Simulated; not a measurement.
# Fe2B (I4/mcm): settings compared

One crystal, Fe2B, is run at these levels: LDA, r2SCAN; tasks: relaxation of cell and atoms.

Program: an electronic-structure code. These are calculated values, not measurements. Logs are shortened: lines on timing, memory, paths and dates and some standing lists are left out, and cuts for length are marked.

## Step 1: The crystal as given

The structure is tetragonal, space group I4/mcm (No. 140). Conventional cell: a = 5.099 Å, b = 5.099 Å, c = 4.240 Å, α = 90.00°, β = 90.00°, γ = 90.00°. Around Fe (site symmetry m2m) lie 4 B at 2.18 Å and 3 Fe at 2.41 to 2.43 Å. Around B (site symmetry 422) lie 2 B at 2.12 Å and 8 Fe at 2.18 Å.

## Step 2: Relaxation of cell and atoms, LDA, collinear spin, ferromagnetic start

Input file input.yaml:

```yaml
crystal:
  lattice:
    - [-2.5495, 2.5495, 2.12]
    - [2.5495, -2.5495, 2.12]
    - [2.5495, 2.5495, -2.12]
  atoms:
    - { symbol: Fe, position: [0.667, 0.833, 0.5], spin: 3.0 }
    - { symbol: Fe, position: [0.833, 0.333, 0.166], spin: 3.0 }
    - { symbol: Fe, position: [0.333, 0.167, 0.5], spin: 3.0 }
    - { symbol: Fe, position: [0.167, 0.667, 0.834], spin: 3.0 }
    - { symbol: B, position: [0.25, 0.25, 0.0] }
    - { symbol: B, position: [0.75, 0.75, 0.0] }
hamiltonian:
  xc: lda
  pseudopotentials: { kind: paw }
magnetization:
  spin_polarized: true
kpoints:
  mp_grid: { grid: [8, 8, 8] }
scf:
  occupations: { method: fermi_dirac, width: 0.05 }
output:
  forces: true
  stress: true
  eigenvalues: true
relax:
  f_tol: 0.01
  max_steps: 40
  cell: { stress_tol: 0.05 }
```

Potentials or basis: built-in PAW.

The run is started by

```console
> dft run input.yaml --threads 2 --pin off --max-ram 5632MiB --backend cpu --events-out ev --progress --plain --runs-dir out
```

The program printed:

```text
Warning: RAYON_NUM_THREADS=2 ignored (pool sized by the plan → 2); use --threads N
Engine: dft, x86_64-unknown-linux-gnu
Pseudopotentials: kind: paw
Pseudopotential: Fe, paw, valence charge 16, recommended cutoff 420 eV (normal), Fe.paw
Pseudopotential: B, paw, valence charge 3, recommended cutoff 420 eV (normal), B.paw
Functional definition: SPW92
  exchange = slater_x
  correlation = pw_c
Crystal: 6 atoms, lattice volume = 55.120 Å³
Basis set: ecut = 420 eV, 1039 PW (Γ)
Bands: 50, of which v1, the nominal top of the filled ones, is band 35 counted from 1 (34 counted from 0)
Symmetry: 16 space group operations
Space group: I4/mcm (ITA 140), of the structure as read, at distance tolerance 3.8e-5 Å
Magnetic group: BNS 140.541 (UNI 1201), of the structure as read, at distance tolerance 3.8e-5 Å
k-points: 59 of 512
Non-local potential: Fe, projectors of the file, l = 0: 3, l = 1: 2, l = 2: 3, l = 3: 1
Non-local potential: B, projectors of the file, l = 0: 2, l = 1: 2, l = 2: 1
PAW form: soft (Blöchl's): semilocal exchange-correlation on the pseudo side does not see the compensation charge
PAW frozen core: Fe, regenerated for the run's functional, and the local potential with it (the file was generated under x = pbe(κ = 0.804, μ = 0.2195149727645171), c = pbe(β = 0.06672455060314922))
PAW frozen core: B, regenerated for the run's functional, and the local potential with it (the file was generated under x = pbe(κ = 0.804, μ = 0.2195149727645171), c = pbe(β = 0.06672455060314922))
PAW one-centre angular grid: Fe, 590 points (default); XC on 64 Gauss nodes
PAW one-centre angular grid: B, 110 points (default); XC on 64 Gauss nodes
Initial density: superposition of atomic densities (chi_scale 0.1, normalization cell)
Starting moments: Σ|m| = 12 μB on 4 of 6 sites
Initial wavefunctions: pseudopotential atomic-orbital guess
Functional: x = slater, c = lda
SCF iter   1: F=—  HF=-17982.289463 eV  |F-HF|=—  |Δ(HF+E_count)|=         —  Δρ=1.06e-1 (↑1.06e-1 ↓7.29e-2)  dr2=1.37e1  dr2_m=4.41e-1  M=9.530 μB ∫|m|=10.157 μB  β_m=0.30  ethr=3.10e-3  ⟨swp⟩=5.7  Hψ=19270  notcnv=0  defer=7
Mixer restart at iter 1: flushing history
preconditioner: auto → Kerker (q_TF=auto, 2.839 Å⁻¹)  [metal: Δε(μ)=0.021 eV  Ē_g=9.003 eV  σ=0.050 eV  W_gap=0.10  n_scr=16 (ndim 8)  ℏωp=30.8 eV  f_vac=0.000  D(μ)=2.91/eV (n_scr^D=18)]
spin=Collinear: Kerker preconditioning applied to the charge; magnetization (m = ρ↑ − ρ↓) channel mixes plain (no charge-response kernel on spin).
SCF iter   2: F=—  HF=-17978.312368 eV  |F-HF|=—  |Δ(HF+E_count)|=    3.98e0  Δρ=3.86e-2 (↑3.86e-2 ↓2.74e-2)  dr2=1.79e0  dr2_m=1.79e-1  M=9.445 μB ∫|m|=10.141 μB  β_m=0.37  ethr=3.10e-3  ⟨swp⟩=3.5  Hψ=11995  notcnv=0  defer=583
SCF iter   3: F=—  HF=-17979.211820 eV  |F-HF|=—  |Δ(HF+E_count)|=   8.99e-1  Δρ=1.88e-2 (↑1.53e-2 ↓1.88e-2)  dr2=5.79e-2  dr2_m=1.22e-1  M=9.087 μB ∫|m|=9.840 μB  β_m=0.60  ethr=2.56e-3  ⟨swp⟩=2.0  Hψ=7535  notcnv=0  defer=595
SCF iter   4: F=—  HF=-17981.055618 eV  |F-HF|=—  |Δ(HF+E_count)|=         —  Δρ=5.42e-2 (↑5.42e-2 ↓4.72e-2)  dr2=3.24e-2  dr2_m=1.29e0  M=7.357 μB ∫|m|=8.049 μB  β_m=1.00  ethr=8.27e-5  ⟨swp⟩=3.0  Hψ=12091  notcnv=0  defer=614
Mixer restart at iter 4: flushing history
SCF iter   5: F=—  HF=-17981.429073 eV  |F-HF|=—  |Δ(HF+E_count)|=   3.73e-1  Δρ=2.33e-2 (↑1.73e-2 ↓2.33e-2)  dr2=7.21e-1  dr2_m=5.45e-3  M=7.226 μB ∫|m|=7.930 μB  β_m=0.60  ethr=7.14e-5  ⟨swp⟩=2.5  Hψ=11760  notcnv=0  defer=614
SCF iter   6: F=—  HF=-17981.465450 eV  |F-HF|=—  |Δ(HF+E_count)|=   3.64e-2  Δρ=2.02e-2 (↑2.02e-2 ↓9.30e-3)  dr2=4.68e-2  dr2_m=9.64e-2  M=6.881 μB ∫|m|=7.536 μB  β_m=0.55  ethr=7.14e-5  ⟨swp⟩=3.1  Hψ=13404  notcnv=0  defer=614
SCF iter   7: F=—  HF=-17981.406159 eV  |F-HF|=—  |Δ(HF+E_count)|=   5.93e-2  Δρ=7.64e-3 (↑3.97e-3 ↓7.64e-3)  dr2=3.00e-2  dr2_m=1.37e-2  M=6.963 μB ∫|m|=7.627 μB  β_m=0.77  ethr=6.68e-5  ⟨swp⟩=2.7  Hψ=11574  notcnv=0  defer=638
SCF iter   8: F=—  HF=-17981.401177 eV  |F-HF|=—  |Δ(HF+E_count)|=   4.98e-3  Δρ=3.55e-3 (↑3.55e-3 ↓9.33e-4)  dr2=2.58e-3  dr2_m=2.17e-3  M=6.873 μB ∫|m|=7.521 μB  β_m=0.89  ethr=4.28e-5  ⟨swp⟩=2.0  Hψ=9171  notcnv=0  defer=638
[... 112 lines left out ...]
SCF iter   8: F=-17981.870251 eV  HF=-17981.870251 eV  |F-HF|=3.64e-12  |Δ(HF+E_count)|=  1.82e-11  Δρ=4.77e-8 (↑4.77e-8 ↓3.30e-8)  dr2=3.05e-12  dr2_m=3.16e-14  M=5.068 μB ∫|m|=5.477 μB  ethr=1.00e-12  ⟨swp⟩=2.3  Hψ=15851  notcnv=0
SCF 8 converged in 8 iterations: F = -17981.870251 eV  dr2 = 3.05e-12
relax step   8: F+E_penalty+E_count = -17981.87025116 eV  Δ(F+E_penalty+E_count) = +2.224e-5 eV  max|allowed force component| = 1.888e-3 eV/Å  Δτ_max = 0.0000 Å  P = +0.009 GPa  Ω = 49.464 Å³  stress off target by 2.63e-2 GPa  SCF on the basis re-selected at this cell (its energy is not comparable with the rows above)  (8 SCF iters)
basis re-selected at this cell: Δ(F+E_penalty+E_count) = +2.224e-5 eV, ΔP = -0.001 GPa vs the last step (what re-selecting the basis moved, of the pressure what is left beyond the Pulay correction that the steps carried, after the strain that the cell walked since its last selection, with what the two solves' SCF thresholds leave and, on support functions, any second-order correction that the steps lacked; it is no measure of the basis error at this ecutwfc). This SCF's stress stands 2.63e-2 GPa from its target on what of the cell is left free (relax.cell.stress_tol is 5.00e-2 GPa) and its largest allowed force component is 1.89e-3 eV/Å (relax.f_tol is 1.00e-2 eV/Å): within both
SCF converged after 8 iterations
Magnetization: 5.0677 μB (37.5338 up, 32.4662 down)
Absolute magnetization: 5.4779 μB (∫|ρ↑−ρ↓|, with the PAW one-centre terms)
Spin contamination: 0.0471 ħ² per cell (⟨S²⟩ above its minimum at these occupations)
Per-site moments (μB) at R_I (Å): [(1.26763140378972, 0.8688599270509855), (1.2676314037897207, 0.8688599270509855), (1.2676314037897203, 0.8688599270509855), (1.2676314037897205, 0.8688599270509855), (-0.05970668826577071, 0.8399649155431221), (-0.05970668826577058, 0.8399649155431221)]
Free energy (F): -17981.870251 eV
Harris-Foulkes:  -17981.870251 eV  (|F-HF|=3.64e-12)
Internal energy: -17981.821280 eV  (E = F + TS)
E sigma→0 (E₀):  -17981.845765 eV
Entropy (-TS):   -0.048971 eV (-8.162 meV/atom)
Fermi energy:    20.381937 eV
--- Per-component energies (eV) ---
  E_band       = -668.055305
  E_kinetic    = 1528.464972
  E_local      = -8302.538337  (includes V_loc(G=0)·N_el)
  E_nonlocal   = 896.881398
  E_hartree    = 3546.214280
  E_xc         = -544.016219
  E_vxc        = -697.629576  (∫ρ·V_xc dr)
  E_paw        = -5358.558817  (= ΣΔE_a)
  E_vpaw       = -1185.665335  (= ΣTr[D̂ρ^β])
  E_aug_tail   = 0.002823  (compensation charges beyond the density's cutoff)
  E_ewald      = -9749.969190
  E_core_change = 1.697811  (= ΣΔE_core)
  E_smearing   = -0.048971  (= −TS)
  E_closure    = -0.000000  (closes the sum)
  Σ components = -17981.870251   (vs F -17981.870251, Δ=0.00e0)
--- Forces (eV/Å), atoms counted from 1 ---
  atom   1  Fe     0.00188800    -0.00188800     0.00000000
  atom   2  Fe     0.00188800     0.00188800     0.00000000
  atom   3  Fe    -0.00188800     0.00188800     0.00000000
  atom   4  Fe    -0.00188800    -0.00188800     0.00000000
  atom   5  B      0.00000000     0.00000000     0.00000000
  atom   6  B     -0.00000000    -0.00000000     0.00000000
  max |Σ_I F_I| component: 4.86e-17 eV/Å
--- Stress (GPa, compression-positive) ---
        0.000927       0.000000      -0.000000
        0.000000       0.000927       0.000000
       -0.000000       0.000000       0.026285
  P = ⅓ Tr σ = 0.0094 GPa (0.094 kbar)
--- Band table (eV; the first three rows and the last of 118) ---
  k-point 0 ↑: bands = ["-66.8140", "-66.7419", "-66.6778", "-66.6778", "-33.3789", "-33.3151", "-33.3151", "-33.3108", "-33.3105", "-33.3105", "-33.2413", "-33.1625", "-33.1240", "-32.9573", "-32.9443", "-32.9443", "7.6380", "13.5193", "15.0207", "15.1235", "15.4439", "15.4439", "16.1089", "16.3039", "16.3039", "16.5585", "16.5585", "16.9571", "18.0732", "18.3668", "18.4563", "18.7835", "18.7835", "19.2861", "19.7539", "19.7539", "20.2700", "21.4119", "22.5176", "22.5176", "24.1205", "24.1205", "25.3140", "25.8281", "26.2783", "30.0353", "30.1307", "30.1307", "30.4095", "32.3789"]
  k-point 1 ↑: bands = ["-66.8101", "-66.7420", "-66.6815", "-66.6778", "-33.3764", "-33.3383", "-33.3268", "-33.3152", "-33.3104", "-33.2708", "-33.2334", "-33.1694", "-33.1093", "-32.9602", "-32.9599", "-32.9450", "7.8065", "13.5937", "14.5540", "14.6735", "15.7737", "15.7762", "16.1570", "16.2500", "16.2783", "16.4645", "16.6157", "16.9004", "18.1324", "18.3812", "18.4764", "18.6088", "18.7086", "19.4275", "19.7381", "19.8692", "20.2886", "21.2917", "21.8903", "22.5951", "23.8541", "24.0529", "25.4894", "26.1197", "27.0890", "29.3603", "30.3459", "30.7647", "31.3867", "32.4672"]
  k-point 2 ↑: bands = ["-66.8000", "-66.7417", "-66.6919", "-66.6779", "-33.3647", "-33.3503", "-33.3486", "-33.3152", "-33.3052", "-33.2366", "-33.2214", "-33.1837", "-33.0764", "-32.9980", "-32.9693", "-32.9471", "8.2792", "13.6725", "13.8009", "14.2643", "15.5931", "16.1083", "16.1932", "16.2152", "16.2859", "16.4960", "16.7619", "16.8516", "18.2451", "18.3641", "18.5152", "18.5234", "18.5372", "19.6156", "19.6807", "20.0507", "20.3361", "20.9970", "21.1864", "22.5989", "23.2746", "23.9384", "25.6762", "26.8323", "28.1549", "29.4982", "30.8969", "31.5447", "31.8134", "32.2816"]
  k-point 58 ↓: bands = ["-65.2435", "-65.2435", "-65.2291", "-65.2277", "-32.0941", "-31.9470", "-31.8891", "-31.8449", "-31.7632", "-31.7632", "-31.7187", "-31.6364", "-31.6111", "-31.6111", "-31.5792", "-31.5792", "10.5923", "12.8695", "13.5945", "13.5945", "15.9382", "16.4323", "16.4323", "16.9031", "17.4778", "18.0658", "18.5010", "18.5946", "18.7390", "18.7390", "19.4741", "19.7297", "20.1686", "20.1686", "20.9542", "21.4440", "21.4440", "21.5528", "21.7966", "21.7966", "22.0099", "23.5525", "27.9845", "27.9845", "30.4435", "32.0126", "32.8925", "32.8925", "33.4579", "34.4552"]
--- Relaxed structure (6 steps of the walk, 6 accepted, 2 SCFs on fresh bases) ---
  F+E_penalty+E_count = -17981.87025116 eV   max|allowed force component| = 1.888e-3 eV/Å   (the final SCF, on the basis selected at the relaxed cell)
  cell:  # Å, volume = 49.4639 Å³
    - [-2.464310528757556, 2.464310528757556, 2.036278583134842]
    - [2.464310528757556, -2.464310528757556, 2.036278583134842]
    - [2.464310528757556, 2.464310528757556, -2.036278583134842]
  atoms:
    - { symbol: Fe, position: [0.6634897939060186, 0.8365102060939814, 0.5] }
    - { symbol: Fe, position: [0.8365102060939814, 0.3365102060939814, 0.17302041218796282] }
    - { symbol: Fe, position: [0.3365102060939814, 0.1634897939060186, 0.5] }
    - { symbol: Fe, position: [0.16348979390601862, 0.6634897939060186, 0.8269795878120372] }
    - { symbol: B, position: [0.25, 0.25, -8.150830217417335e-20] }
    - { symbol: B, position: [0.7500000000000001, 0.7500000000000001, -8.150830217417342e-20] }
```

Wall time 86 s (2 threads of Intel Xeon Platinum 8259CL at 2.50GHz (Skylake/Cascade Lake), shared host); peak memory 0.6 GiB.

What came out:

- Free energy: -17981.8703 eV
- Relaxed volume: 8.24 Å³/atom
- Relaxed cell: a = 4.036 Å, b = 4.036 Å, c = 4.036 Å, α = 104.74°, β = 104.74°, γ = 119.41°
- Space group after relaxing (to 0.05 Å): I4/mcm (No. 140)
- Energy gained by relaxing: 78.1 meV/atom
- Ionic steps: 8
- Pressure after relaxing: 0.0 GPa
- Band gap on the k mesh: none (metal or under the smearing width)
- Net moment: 5.07 μB per cell
- Absolute moment: 5.48 μB per cell
- Site moments: Fe +1.27; B -0.06 μB

Forces on the atoms (eV/Å):
```
Fe   0.002 -0.002  0.000
Fe   0.002  0.002  0.000
Fe  -0.002  0.002  0.000
Fe  -0.002 -0.002  0.000
B    0.000  0.000  0.000
B    0.000  0.000  0.000
```

Step by step:
```
step  energy change (eV)  largest force (eV/Å)  volume (Å³)
   1              0.0000                0.0089        55.12
   2             -0.3520                0.0694        52.16
   3             -0.4638                0.0494        48.78
   4             -0.4738                0.0089        49.50
   5             -0.4739                0.0074        49.48
   6             -0.4688                0.0080        49.48
   7             -0.4689                0.0027        49.46
   8             -0.4689                0.0027        49.46
```

Final structure:
```xyz
6
Lattice="-2.4643 2.4643 2.0363 2.4643 -2.4643 2.0363 2.4643 2.4643 -2.0363" Properties=species:S:1:pos:R:3 pbc="T T T"
Fe    1.6585    0.8058    2.0363
Fe   -0.8058    1.6585    2.0363
Fe    0.8058    1.6585    0.0000
Fe    3.2701    0.8058    0.0000
B     0.0000    0.0000    1.0181
B     0.0000    0.0000    3.0544
```

Caveat: the plane-wave basis is chosen anew once the cell has moved, so the energies of steps on either side of that aren't comparable; the PAW data sets come from PBE, with cores solved anew for the run's functional, which leaves a small shift of forces and pressure.

## Step 3: Relaxation of cell and atoms, r2SCAN, collinear spin, ferromagnetic start

Changes to input.yaml since step 2:

```diff
@@ -13,3 +13,3 @@
 hamiltonian:
-  xc: lda
+  xc: r2scan
   pseudopotentials: { kind: paw }
```

Potentials or basis: built-in PAW.

The run is started by

```console
> dft run input.yaml --threads 2 --pin off --max-ram 5632MiB --backend cpu --events-out ev --progress --plain --runs-dir out
```

It took 1.8 min on 2 threads of Intel Xeon Platinum 8259CL at 2.50GHz (Skylake/Cascade Lake), shared host; peak memory 0.8 GiB.

The run converged. Its results:

| Item | Value |
| --- | --- |
| Free energy | -18258.1508 eV |
| Relaxed volume | 9.14 Å³/atom |
| Relaxed cell | a = 4.177 Å, b = 4.177 Å, c = 4.177 Å, α = 104.86°, β = 104.86°, γ = 119.16° |
| Space group after relaxing (to 0.05 Å) | I4/mcm (No. 140) |
| Energy gained by relaxing | 0.2 meV/atom |
| Ionic steps | 4 |
| Pressure after relaxing | 0.0 GPa |
| Band gap on the k mesh | none (metal or under the smearing width) |
| Net moment | 9.26 μB per cell |
| Absolute moment | 10.79 μB per cell |
| Site moments | Fe +2.45; B -0.18 μB |

Stress tensor (GPa, compression positive):
```
 0.04  0.00  0.00
 0.00  0.04  0.00
 0.00  0.00 -0.05
```

Step by step:
```csv
step,energy change (eV),largest force (eV/Å),volume (Å³)
1,0.0000,0.0462,55.12
2,-0.0009,0.0333,54.99
3,-0.0014,0.0008,54.87
4,-0.0012,0.0008,54.87
```

Final structure:
```
Fe B
1.0
    -2.54675    2.54675    2.11488
     2.54675   -2.54675    2.11488
     2.54675    2.54675   -2.11488
Fe B
4 2
Direct
  0.66741 0.83259 0.50000
  0.83259 0.33259 0.16519
  0.33259 0.16741 0.50000
  0.16741 0.66741 0.83481
  0.25000 0.25000 0.00000
  0.75000 0.75000 0.00000
```

Levels at points of the mesh, in eV from the Fermi level:
Spin up:
| k point | band 37 | band 38 | band 39 | band 40 | band 41 | band 42 | band 43 | band 44 |
| --- | --- | --- | --- | --- | --- | --- | --- | --- |
| (0.00, 0.00, 0.00) | -1.55 | -0.45 | 0.87 | 0.87 | 2.67 | 2.67 | 3.80 | 3.92 |
| (0.00, 0.00, -0.50) | -1.53 | -1.35 | -0.03 | 0.70 | 1.25 | 1.86 | 4.86 | 6.54 |
| (0.00, -0.50, 0.00) | -1.41 | -1.41 | -1.31 | -1.31 | 1.50 | 1.50 | 5.98 | 5.98 |
| (-0.50, -0.50, -0.50) | -1.70 | -1.32 | -1.16 | -1.00 | -1.00 | 0.92 | 6.44 | 6.44 |
Spin down:
| k point | band 28 | band 29 | band 30 | band 31 | band 32 | band 33 |
| --- | --- | --- | --- | --- | --- | --- |
| (0.00, 0.00, 0.00) | -2.28 | -0.41 | 0.04 | 0.13 | 0.77 | 0.77 |
| (0.00, 0.00, -0.50) | -1.82 | -0.19 | -0.08 | -0.06 | 0.34 | 0.67 |
| (0.00, -0.50, 0.00) | -1.75 | -1.42 | -1.42 | 0.55 | 0.55 | 1.37 |
| (-0.50, -0.50, -0.50) | -1.14 | -1.09 | -0.98 | -0.01 | 0.54 | 0.67 |

Caveat: the magnetic or orbital state may not be the lowest; the plane-wave basis is chosen anew once the cell has moved, so the energies of steps on either side of that aren't comparable; the PAW data sets come from PBE, with cores solved anew for the run's functional, which leaves a small shift of forces and pressure.
